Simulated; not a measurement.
A relaxation computed with an electronic-structure code, from input to last step.

```yaml
crystal:
  lattice:
    - [3.99152, 0.0, 0.0]
    - [0.0, 2.91115, 2.93197]
    - [0.0, -2.91115, 2.93197]
  atoms:
    - { symbol: Rb, position: [0.0, 0.0, 0.0] }
    - { symbol: Nb, position: [0.5, 0.5206, 0.5206] }
    - { symbol: O, position: [0.0, 0.4644, 0.4644] }
    - { symbol: O, position: [0.5, 0.4906, 0.9632] }
    - { symbol: O, position: [0.5, 0.9632, 0.4906] }
basis:
  ecutwfc: 420
kpoints:
  mp_grid: { grid: [6, 6, 6] }
hamiltonian:
  xc: pbe
scf:
  occupations: { method: gaussian, width: 0.02 }
output:
  forces: true
  stress: true
  eigenvalues: true
relax:
  adjacent_minimum: "off"
  f_tol: 0.01
  max_steps: 40
```

```bash
dft run input.yaml --threads 1 --pin off --max-ram 2560MiB --backend cpu --events-out ev --progress --plain --runs-dir out
```

Computed with DFT PBE, scalar-relativistic, plane waves, PAW.

Of 6 frames 6 are shown, positions in Å and forces in eV/Å; the SCF threshold varies from step to step. The mark taken_back stands on steps that the optimiser undid.

```xyz
5
Lattice="3.9915 0.0000 0.0000 0.0000 2.9112 2.9320 0.0000 -2.9112 2.9320" Properties=species:S:1:pos:R:3:forces:R:3 pbc="T T T" step=1 free_energy_over_end_meV_per_atom=6.73
Rb    0.0000    0.0000    0.0000    0.0000    0.0000   -0.0858
Nb    1.9958    0.0000    3.0528    0.0000    0.0000   -0.7239
O     0.0000    0.0000    2.7232    0.0000    0.0000    0.3643
O     1.9958   -1.3758    4.2625    0.0000   -0.5115    0.2227
O     1.9958    1.3758    4.2625    0.0000    0.5115    0.2227
5
Lattice="3.9915 0.0000 0.0000 0.0000 2.9112 2.9320 0.0000 -2.9112 2.9320" Properties=species:S:1:pos:R:3:forces:R:3 pbc="T T T" step=2 free_energy_over_end_meV_per_atom=2.38
Rb    0.0000    0.0000   -0.0428    0.0000    0.0000    0.1916
Nb    1.9958    0.0000    3.0619    0.0000    0.0000   -0.6473
O     0.0000    0.0000    2.7827    0.0000    0.0000    0.0604
O     1.9958   -1.4114    4.2496    0.0000   -0.1505    0.1976
O     1.9958    1.4114    4.2496    0.0000    0.1505    0.1976
5
Lattice="3.9915 0.0000 0.0000 0.0000 2.9112 2.9320 0.0000 -2.9112 2.9320" Properties=species:S:1:pos:R:3:forces:R:3 pbc="T T T" step=3 free_energy_over_end_meV_per_atom=3.99 taken_back
Rb    0.0000    0.0000    0.0058    0.0000    0.0000   -0.2253
Nb    1.9958    0.0000    3.0070    0.0000    0.0000    0.5636
O     0.0000    0.0000    2.7767    0.0000    0.0000    0.1384
O     1.9958   -1.4281    4.2557    0.0000    0.4104   -0.2383
O     1.9958    1.4281    4.2557    0.0000   -0.4104   -0.2383
5
Lattice="3.9915 0.0000 0.0000 0.0000 2.9112 2.9320 0.0000 -2.9112 2.9320" Properties=species:S:1:pos:R:3:forces:R:3 pbc="T T T" step=4 free_energy_over_end_meV_per_atom=0.04
Rb    0.0000    0.0000   -0.0258    0.0000    0.0000    0.0358
Nb    1.9958    0.0000    3.0346    0.0000    0.0000   -0.0447
O     0.0000    0.0000    2.7887    0.0000    0.0000   -0.0055
O     1.9958   -1.4115    4.2517    0.0000    0.0081    0.0072
O     1.9958    1.4115    4.2517    0.0000   -0.0081    0.0072
5
Lattice="3.9915 0.0000 0.0000 0.0000 2.9112 2.9320 0.0000 -2.9112 2.9320" Properties=species:S:1:pos:R:3:forces:R:3 pbc="T T T" step=5 free_energy_over_end_meV_per_atom=0.00
Rb    0.0000    0.0000   -0.0204    0.0000    0.0000   -0.0023
Nb    1.9958    0.0000    3.0308    0.0000    0.0000    0.0088
O     0.0000    0.0000    2.7875    0.0000    0.0000   -0.0109
O     1.9958   -1.4091    4.2516    0.0000   -0.0119    0.0022
O     1.9958    1.4091    4.2516    0.0000    0.0119    0.0022
5
Lattice="3.9915 0.0000 0.0000 0.0000 2.9112 2.9320 0.0000 -2.9112 2.9320" Properties=species:S:1:pos:R:3:forces:R:3 pbc="T T T" step=6 free_energy_over_end_meV_per_atom=0.00
Rb    0.0000    0.0000   -0.0206    0.0000    0.0000   -0.0001
Nb    1.9958    0.0000    3.0317    0.0000    0.0000   -0.0001
O     0.0000    0.0000    2.7865    0.0000    0.0000    0.0001
O     1.9958   -1.4099    4.2517    0.0000   -0.0001    0.0000
O     1.9958    1.4099    4.2517    0.0000    0.0001    0.0000
```

Time: 50 s on 1 thread of Intel(R) Xeon(R) Platinum 8488C (Sapphire Rapids), with other jobs on the host, peak memory 0.47 GiB.